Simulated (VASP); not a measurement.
LuCd under changes of volume

One of the cells (24.617 Å³/atom); the others are scaled copies at fixed shape and fractional positions:

```
CELL_PARAMETERS angstrom
3.66510 0.00000 0.00000
0.00000 3.66510 0.00000
0.00000 0.00000 3.66510
ATOMIC_POSITIONS crystal
Lu 0.50000 0.50000 0.50000
Cd 0.00000 0.00000 0.00000
```

The cell comes from a database or a generator and needn't be the stable form of this composition.

| Quantity | Value |
| --- | --- |
| Program | VASP 6.6.1 |
| Functional | PBE |
| Potentials or basis | VASP PAW PBE potentials, release 64 (Lu, Cd) |
| Cutoff | 520 eV |
| k mesh | 7 × 7 × 7 |
| Occupations | fermi-dirac, width 0.05 eV |
| Spin | no spin polarisation |

```tsv
volume (Å³/atom)	energy over the lowest point (meV/atom)	pressure (GPa)
22.686	41.49	6.8
23.169	23.77	5.0
23.651	11.29	3.3
24.617	0.00	0.5
25.099	?	?
25.582	3.96	-1.8
```

**Question.** What does the run at 25.099 Å³/atom give?

**Answer.** Energy over the lowest point 0.29 meV/atom; pressure -0.7 GPa.

Worked out: A Birch-Murnaghan fit of order 3 (a polynomial in V^(-2/3)) to the other rows has its minimum at 24.82 Å³/atom with B0 = V·E''(V) = 62 GPa and B' = 4.5. It gives 0.27 meV/atom at 25.099 Å³/atom, against the run's 0.29, and -dE/dV = -0.7 GPa, against -0.7.

Energies are extrapolated to zero smearing.

Timing: 6 timed runs behind this (PBE equation of state; inputs of 2 atoms) took 14 to 19 s of wall time each (median 17 s), on one MPI rank of Intel Xeon 6975P-C (Granite Rapids). Launch command: `mpirun -np 1 vasp_std > vasp.out`. The hosts were shared with other jobs.
